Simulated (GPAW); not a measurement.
## Fe3RhN in GPAW: convergence with density grid spacing (A)

The system is Fe3RhN.

```
CELL_PARAMETERS angstrom
3.83944 0.00000 0.00000
0.00000 3.83944 0.00000
0.00000 0.00000 3.83944
ATOMIC_POSITIONS crystal
Rh 0.00000 0.00000 0.00000
Fe 0.50000 0.00000 0.50000
Fe 0.50000 0.50000 0.00000
Fe 0.00000 0.50000 0.50000
N 0.50000 0.50000 0.50000
```

The cell comes from a database or a generator and needn't be the stable form of this composition.

- Program: GPAW 26.7.0
- Task: convergence study
- Functional: PBE
- Potentials or basis: GPAW PAW data sets (gpaw-data 1.2.1)
- Cutoff: 800 eV
- Basis: pw
- Grid spacing: 0.2 Å
- k mesh: 4 × 4 × 4
- Occupations: fermi-dirac, width 0.05 eV
- Spin: collinear spin, ferromagnetic start
- Starting moments: [0.6, 3.0, 3.0, 3.0, 0.0] μB

These are the settings of the first run; the series varies density grid spacing (A), with any setting tied to it.

Hardware: 1 thread of Arm Neoverse V2 (shared host).

**Question.** The values tried are 0.24, 0.2, 0.17, 0.15, 0.13, 0.11, 0.09, loosest first. From which on does the energy stay within 1 meV/atom of the tightest run that finished?

**Answer.** From 0.17 on.

```tsv
density grid spacing (A)	energy less the tightest run, at zero smearing (meV/atom)	SCF cycles	CPU time (s)	peak memory (GiB)
0.24	refused	-	-	-
0.2	-1.16	14	38	0.2
0.17	0.06	14	51	0.22
0.15	0.13	14	61	0.24
0.13	0.07	14	76	0.27
0.11	0.03	14	110	0.32
0.09	0.00	14	190	0.52
```

The tightest run that finished is the yardstick and may itself not be fully converged.

Caveat, for the tightest run too: the k mesh is coarse (spacing up to 0.41 Å⁻¹), so the values aren't converged; only a ferromagnetic start was run, and an antiferromagnetic order may lie lower in energy.
